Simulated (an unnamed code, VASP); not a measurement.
**Cross-check of In5AgSe8 between VASP and the unnamed code**

One calculation is typed for both programs; each brings its own data sets. How far apart do they land? The cell is taken from a series of runs on this material, whose earlier steps may have relaxed, scaled, displaced or heated it; both programs get it as it stands.

Method: plane waves, with VASP 6.6.1 beside it; PBEsol with D3(BJ), in the unnamed code.

## (1) The starting structure

The structure is tetragonal, space group P-42m (No. 111). Conventional cell: a = 5.793 Å, b = 5.793 Å, c = 11.622 Å, α = 90.00°, β = 90.00°, γ = 90.00°. Nearest to In lie 4 Se at 2.60 to 2.61 Å. In has 4 Se at 2.58 Å nearest. Ag has 4 Se at 2.64 Å nearest. Nearest to Se lie 3 In at 2.58 to 2.61 Å. Nearest to Se lie 2 In at 2.60 Å and 1 Ag at 2.64 Å. Farther neighbours and most contacts between anions are not listed.

Structure file:

```cif
data_structure
_symmetry_space_group_name_H-M 'P 1'
_symmetry_Int_Tables_number 1
_cell_length_a 5.7934
_cell_length_b 5.7934
_cell_length_c 11.6223
_cell_angle_alpha 90.000
_cell_angle_beta 90.000
_cell_angle_gamma 90.000
_cell_volume 390.08
loop_
_atom_site_label
_atom_site_type_symbol
_atom_site_fract_x
_atom_site_fract_y
_atom_site_fract_z
_atom_site_occupancy
In1 In 0.00000 0.50000 0.25013 1
In2 In 0.50000 0.00000 0.74987 1
In3 In 0.00000 0.50000 0.74987 1
In4 In 0.50000 0.00000 0.25013 1
In5 In 0.50000 0.50000 0.00000 1
Ag6 Ag 0.00000 0.00000 0.50000 1
Se7 Se 0.22834 0.22834 0.11225 1
Se8 Se 0.22834 0.77166 0.88775 1
Se9 Se 0.77166 0.77166 0.11225 1
Se10 Se 0.77166 0.22834 0.88775 1
Se11 Se 0.72177 0.72177 0.61414 1
Se12 Se 0.72177 0.27823 0.38586 1
Se13 Se 0.27823 0.27823 0.61414 1
Se14 Se 0.27823 0.72177 0.38586 1
```

## (2) VASP: relaxation of cell and atoms, PBEsol with D3(BJ)

The relaxed volume is the usual yardstick between codes: in a stiff, nearly cubic crystal its relative difference is about their pressure difference at one cell divided by the bulk modulus.

Lines of VASP's logs that name or quote its potential files are left out.

Contents of INCAR:

```
SYSTEM = In5AgSe8
PREC = Accurate
ENCUT = 500
EDIFF = 1E-07
NELM = 120
ISMEAR = 0
SIGMA = 0.01
LREAL = .FALSE.
ALGO = Normal
GGA = PS
IVDW = 12
NBANDS = 76
LASPH = .TRUE.
LORBIT = 11
LWAVE = .FALSE.
LCHARG = .FALSE.
ISIF = 3
IBRION = 2
NSW = 80
EDIFFG = -0.005
GGA_COMPAT = .FALSE.
NELMIN = 4
EFERMI = MIDGAP
KPAR = 4
```

Contents of POSCAR:

```
In5AgSe8
1.0
    5.7934000000      0.0000000000      0.0000000000
    0.0000000000      5.7934000000      0.0000000000
    0.0000000000      0.0000000000     11.6223000000
In Ag Se
5 1 8
Direct
    0.0000000000      0.5000000000      0.2501300087
    0.5000000000      0.0000000000      0.7498699913
    0.0000000000      0.5000000000      0.7498699913
    0.5000000000      0.0000000000      0.2501300087
    0.5000000000      0.5000000000      0.0000000000
    0.0000000000      0.0000000000      0.5000000000
    0.2283400076      0.2283400076      0.1122499849
    0.2283400076      0.7716599924      0.8877500151
    0.7716599924      0.7716599924      0.1122499849
    0.7716599924      0.2283400076      0.8877500151
    0.7217699451      0.7217699451      0.6141399723
    0.7217699451      0.2782300549      0.3858600277
    0.2782300549      0.2782300549      0.6141399723
    0.2782300549      0.7217699451      0.3858600277
```

Contents of KPOINTS:

```
Automatic mesh
0
Gamma
6 6 4
0 0 0
```

PAW data sets: In_d, Ag and Se (PBE family, release 64).

Command:

```bash
mpirun -np 4 vasp_std
```

Numbers of over 12 decimals in the logs are rounded to 6 here.

The log of the run:

```text
[banner, memory and clock lines left out]
running    4 mpi-ranks, on    1 nodes
 distrk:  each k-point on    1 cores,    4 groups
 distr:  one band on    1 cores,    1 groups

 POSCAR found type information on POSCAR InAgSe
 POSCAR found :  3 types and      14 ions
|                                                                             |
|               ----> ADVICE to this user running VASP <----                  |
|                                                                             |
|     You enforced a specific xc type in the INCAR file but a different       |
|     [... a line on the potential file left out ...]
|     I HOPE YOU KNOW WHAT YOU ARE DOING!                                     |
|                                                                             |

 LDA part: xc-table for (Slater+PW92), standard interpolation
 POSCAR, INCAR and KPOINTS ok, starting setup
 FFT: planning ... GRIDC
 FFT: planning ... GRID_SOFT
 FFT: planning ... GRID
 WAVECAR not read
 entering main loop
       N       E                     dE             d eps       ncg     rms          rms(c)
DAV:   1     0.128373650472E+04    0.12837E+04   -0.51925E+04  4560   0.169E+03
DAV:   2     0.174450503640E+03   -0.11093E+04   -0.10732E+04  4576   0.447E+02
DAV:   3    -0.392115227651E+02   -0.21366E+03   -0.20449E+03  5296   0.200E+02
DAV:   4    -0.568604979328E+02   -0.17649E+02   -0.17407E+02  5708   0.554E+01
DAV:   5    -0.574896229838E+02   -0.62913E+00   -0.62661E+00  5512   0.111E+01    0.146E+01
DAV:   6    -0.554508964206E+02    0.20387E+01   -0.36047E+00  6328   0.241E+01    0.882E+00
DAV:   7    -0.553553473619E+02    0.95549E-01   -0.27679E+00  7032   0.904E+00    0.245E+00
DAV:   8    -0.553232512150E+02    0.32096E-01   -0.36452E-01  6660   0.438E+00    0.177E+00
DAV:   9    -0.553221673820E+02    0.10838E-02   -0.63032E-02  6088   0.936E-01    0.748E-01
DAV:  10    -0.553203520736E+02    0.18153E-02   -0.75702E-03  6444   0.863E-01    0.282E-01
DAV:  11    -0.553207520113E+02   -0.39994E-03   -0.25337E-03  5576   0.229E-01    0.704E-02
DAV:  12    -0.553207717434E+02   -0.19732E-04   -0.14756E-04  6528   0.776E-02    0.445E-02
DAV:  13    -0.553207913930E+02   -0.19650E-04   -0.85499E-05  5936   0.521E-02    0.124E-02
DAV:  14    -0.553207932044E+02   -0.18114E-05   -0.87237E-06  6648   0.256E-02    0.662E-03
DAV:  15    -0.553207939105E+02   -0.70607E-06   -0.31344E-06  5672   0.723E-03    0.178E-03
DAV:  16    -0.553207939237E+02   -0.13193E-07   -0.35230E-07  4684   0.542E-03
   1 F= -.59518932E+02 E0= -.59518932E+02  d E =-.595189E+02
[... from here on, the cycles between the ionic steps are left out ...]
   2 F= -.59673415E+02 E0= -.59673415E+02  d E =-.154483E+00
  14 F= -.59791053E+02 E0= -.59791053E+02  d E =-.166182E-02
  15 F= -.59791871E+02 E0= -.59791871E+02  d E =-.818378E-03
  16 F= -.59792446E+02 E0= -.59792446E+02  d E =-.139276E-02
  17 F= -.59792514E+02 E0= -.59792514E+02  d E =-.146103E-02
  18 F= -.59792713E+02 E0= -.59792713E+02  d E =-.198899E-03
  19 F= -.59792775E+02 E0= -.59792775E+02  d E =-.260656E-03
  20 F= -.59792865E+02 E0= -.59792865E+02  d E =-.899367E-04
  21 F= -.59792865E+02 E0= -.59792865E+02  d E =-.900113E-04
  22 F= -.59792893E+02 E0= -.59792893E+02  d E =-.279992E-04
 trial-energy change:   -0.000028  1 .order   -0.000028   -0.000033   -0.000023
 step:   2.1687(harm=  2.9971)  dis= 0.00083  next Energy=   -59.792909 (dE=-0.443E-04)
 bond charge predicted
       N       E                     dE             d eps       ncg     rms          rms(c)
DAV:   1    -0.553613762957E+02    0.52271E-03   -0.29176E-03  4640   0.261E-01    0.424E-02
DAV:   2    -0.553613730817E+02    0.32140E-05   -0.22107E-04  6292   0.870E-02    0.154E-02
DAV:   3    -0.553613689434E+02    0.41383E-05   -0.94269E-06  6360   0.243E-02    0.905E-03
DAV:   4    -0.553613682444E+02    0.69894E-06   -0.35785E-06  6504   0.124E-02    0.336E-03
DAV:   5    -0.553613685710E+02   -0.32654E-06   -0.77340E-07  4936   0.597E-03    0.156E-03
DAV:   6    -0.553613686566E+02   -0.85651E-07   -0.45360E-08  2568   0.173E-03
  23 F= -.59792915E+02 E0= -.59792915E+02  d E =-.502503E-04
 curvature:  -1.26 expect dE=-0.205E-04 dE for cont linesearch -0.373E-05
 trial: gam= 0.17279 g(F)=  0.367E-05 g(S)=  0.126E-04 ort = 0.102E-04 (trialstep = 0.117E+01)
 search vector abs. value=  0.209E-04
 reached required accuracy - stopping structural energy minimisation
```

From OUTCAR (step 2):

```text
ion  position               nearest neighbor table
   1  0.000  0.500  0.250-  12 2.60  14 2.60   7 2.61   9 2.61
   2  0.500  0.000  0.750-  11 2.60  13 2.60   8 2.61  10 2.61
   3  0.000  0.500  0.750-  11 2.60  13 2.60  10 2.61   8 2.61
   4  0.500  0.000  0.250-  12 2.60  14 2.60   7 2.61   9 2.61
   5  0.500  0.500  0.000-   7 2.58   9 2.58   8 2.58  10 2.58
   6  0.000  0.000  0.500-  11 2.64  12 2.64  13 2.64  14 2.64
   7  0.228  0.228  0.112-   5 2.58   4 2.61   1 2.61
   8  0.228  0.772  0.888-   5 2.58   2 2.61   3 2.61
   9  0.772  0.772  0.112-   5 2.58   4 2.61   1 2.61
  10  0.772  0.228  0.888-   5 2.58   3 2.61   2 2.61
  11  0.722  0.722  0.614-   2 2.60   3 2.60   6 2.64
  12  0.722  0.278  0.386-   1 2.60   4 2.60   6 2.64
  13  0.278  0.278  0.614-   2 2.60   3 2.60   6 2.64
  14  0.278  0.722  0.386-   1 2.60   4 2.60   6 2.64

  LATTYP: Found a simple tetragonal cell.
 ALAT       =     5.7934000000
 C/A-ratio  =     2.0061276625

 Subroutine GETGRP returns: Found  8 space group operations
 (whereof  8 operations were pure point group operations)

The static configuration has the point symmetry D_2d.

 Found     30 irreducible k-points:

   k-points           NKPTS =     30   k-points in BZ     NKDIM =     30   number of bands    NBANDS=     76

   dimension x,y,z NGX =    42 NGY =   42 NGZ =   90
   dimension x,y,z NGXF=    84 NGYF=   84 NGZF=  180

   ENCUT  =  500.0 eV  36.75 Ry    6.06 a.u.  10.56 10.56 21.19*2*pi/ulx,y,z

   NELECT =     124.0000    total number of electrons

 k-points in reciprocal lattice and weights: Automatic mesh
   0.00000000  0.00000000  0.00000000       0.007
   0.16666667  0.00000000  0.00000000       0.028
   0.33333333  0.00000000  0.00000000       0.028
   0.50000000  0.00000000  0.00000000       0.014
   0.16666667  0.16666667  0.00000000       0.028
   0.33333333  0.16666667  0.00000000       0.056
   0.50000000  0.16666667  0.00000000       0.028
   0.33333333  0.33333333  0.00000000       0.028
   0.50000000  0.33333333  0.00000000       0.028
[...]
0.50000000  0.33333333  0.50000000       0.028
   0.50000000  0.50000000  0.50000000       0.007

 Edisp (eV)   -4.43099

 average (electrostatic) potential at core
       1 -96.7636       2 -96.7636       3 -96.7636       4 -96.7636       5 -97.1381
       6 -73.4505       7 -53.9897       8 -53.9897       9 -53.9897      10 -53.9897
      11 -53.4449      12 -53.4449      13 -53.4449      14 -53.4449

 E-fermi :   4.3106

 k-point     1 :       0.0000    0.0000    0.0000
  band No.  band energies     occupation
    ...
     58       2.8447      2.00000
     59       2.8447      2.00000
     60       3.8857      2.00000
     61       4.1905      2.00000
     62       4.1905      2.00000
     63       4.4306      0.00000
     64       5.6349      0.00000
     65       5.7302      0.00000
     66       6.1929      0.00000
     67       6.2885      0.00000
    ...

 k-point     2 :       0.1667    0.0000    0.0000
  band No.  band energies     occupation
    ...
     58       2.7048      2.00000
     59       2.9798      2.00000
     60       3.6353      2.00000
     61       3.7304      2.00000
     62       4.0987      2.00000
     63       5.2665      0.00000
     64       5.9072      0.00000
     65       6.0232      0.00000
     66       6.3772      0.00000
     67       6.3804      0.00000
    ...

 k-point     3 :       0.3333    0.0000    0.0000
  band No.  band energies     occupation
    ...
     58       2.7564      2.00000
     59       3.0672      2.00000
     60       3.3538      2.00000
     61       3.3626      2.00000
     62       3.9727      2.00000
     63       6.1095      0.00000
     64       6.4572      0.00000
     65       6.6508      0.00000
     66       6.7581      0.00000
     67       6.7873      0.00000
    ...

 Edisp (eV)   -4.43155

  Total       0.00406     0.00406     0.06027     0.00000     0.00000     0.00000
  in kB       0.01761     0.01761     0.26142     0.00000     0.00000     0.00000
  external pressure =        0.10 kB  Pullay stress =        0.00 kB

  energy-cutoff  :      500.00
  volume of cell :      369.36
      direct lattice vectors                 reciprocal lattice vectors
     5.700072977  0.000000000 -0.000000000     0.175436350 -0.000000000 -0.000000000
     0.000000000  5.700072977 -0.000000000    -0.000000000  0.175436350  0.000000000
     0.000000000 -0.000000000 11.368013342     0.000000000  0.000000000  0.087966118

 POSITION                                       TOTAL-FORCE (eV/Angst)
 -----------------------------------------------------------------------------------
      0.00000      2.85004      2.92457         0.000000      0.000000      0.001215
      2.85004     -0.00000      8.44344        -0.000000      0.000000     -0.001215
      0.00000      2.85004      8.44344        -0.000000      0.000000     -0.001215
      2.85004     -0.00000      2.92457         0.000000      0.000000      0.001215
      2.85004      2.85004     -0.00000        -0.000000      0.000000      0.000000
      0.00000     -0.00000      5.68401        -0.000000      0.000000      0.000000
      1.23300      1.23300      1.23888        -0.001293     -0.001293      0.000830
      1.23300      4.46707     10.12914        -0.001293      0.001293     -0.000830
      4.46707      4.46707      1.23888         0.001293      0.001293      0.000830
      4.46707      1.23300     10.12914         0.001293     -0.001293     -0.000830
      4.08536      4.08536      6.90784        -0.002522     -0.002522     -0.000873
      4.08536      1.61472      4.46017        -0.002522      0.002522      0.000873
      1.61472      1.61472      6.90784         0.002522      0.002522     -0.000873
      1.61472      4.08536      4.46017         0.002522     -0.002522      0.000873
 -----------------------------------------------------------------------------------
    total drift:                               -0.000000     -0.000000      0.000000

  FREE ENERGIE OF THE ION-ELECTRON SYSTEM (eV)
  ---------------------------------------------------
  free  energy   TOTEN  =       -59.7929150256 eV

  energy  without entropy=      -59.7929150256  energy(sigma->0) =      -59.79291503

 reached required accuracy - stopping structural energy minimisation

 total charge
# of ion       s       p       d       tot
------------------------------------------
    1        0.825   0.693   9.916  11.434
    2        0.825   0.693   9.916  11.434
    3        0.825   0.693   9.916  11.434
    4        0.825   0.693   9.916  11.434
    5        0.819   0.687   9.913  11.419
    6        0.366   0.329   9.217   9.912
    7        1.477   2.328   0.026   3.831
    8        1.477   2.328   0.026   3.831
    9        1.477   2.328   0.026   3.831
   10        1.477   2.328   0.026   3.831
   11        1.475   2.320   0.034   3.829
   12        1.475   2.320   0.034   3.829
   13        1.475   2.320   0.034   3.829
   14        1.475   2.320   0.034   3.829
--------------------------------------------------
tot         16.297  22.380  59.031  97.708

[... 3 further parts left out ...]
```

CONTCAR:

```
In5AgSe8
   1.00000000000000
     5.7000729765406186    0.0000000000000000   -0.0000000000000000
     0.0000000000000000    5.7000729765406186   -0.0000000000000000
     0.0000000000000000   -0.0000000000000000   11.3680133421832394
  In              Ag              Se
     5     1     8
Direct
     0.0000000000000000    0.5000000000000000    0.2572634431619833
     0.5000000000000000    0.0000000000000000    0.7427365568380165
     0.0000000000000000    0.5000000000000000    0.7427365568380165
     0.5000000000000000    0.0000000000000000    0.2572634431619833
     0.5000000000000000    0.5000000000000000    0.0000000000000000
     0.0000000000000000    0.0000000000000000    0.5000000000000000
     0.2163133585784673    0.2163133585784673    0.1089791235376716
     0.2163133585784673    0.7836866414215398    0.8910208764623212
     0.7836866414215398    0.7836866414215398    0.1089791235376716
     0.7836866414215398    0.2163133585784673    0.8910208764623212
     0.7167198829860576    0.7167198829860576    0.6076558911528158
     0.7167198829860576    0.2832801170139423    0.3923441088471842
     0.2832801170139423    0.2832801170139423    0.6076558911528158
     0.2832801170139423    0.7167198829860576    0.3923441088471842
```

The run keeps the 8 symmetry operations of its start, so it cannot find a distortion of lower symmetry.

[end of part 1 of 2]

[Lines on the potential files, build, host, timing and source positions are cut from VASP's logs without a mark.]

[Logs are printed without paths, hosts, clocks, repeated set-up lines and the standing remarks that a program may print on its own settings, such as how far it seeks lower states.]

[Hosts, paths, dates, database ids (printed as entryN), source tags and the programs' standing remarks are cut or masked in the printed files.]

[VASP runs that did not converge can be left out without a line of their own.]
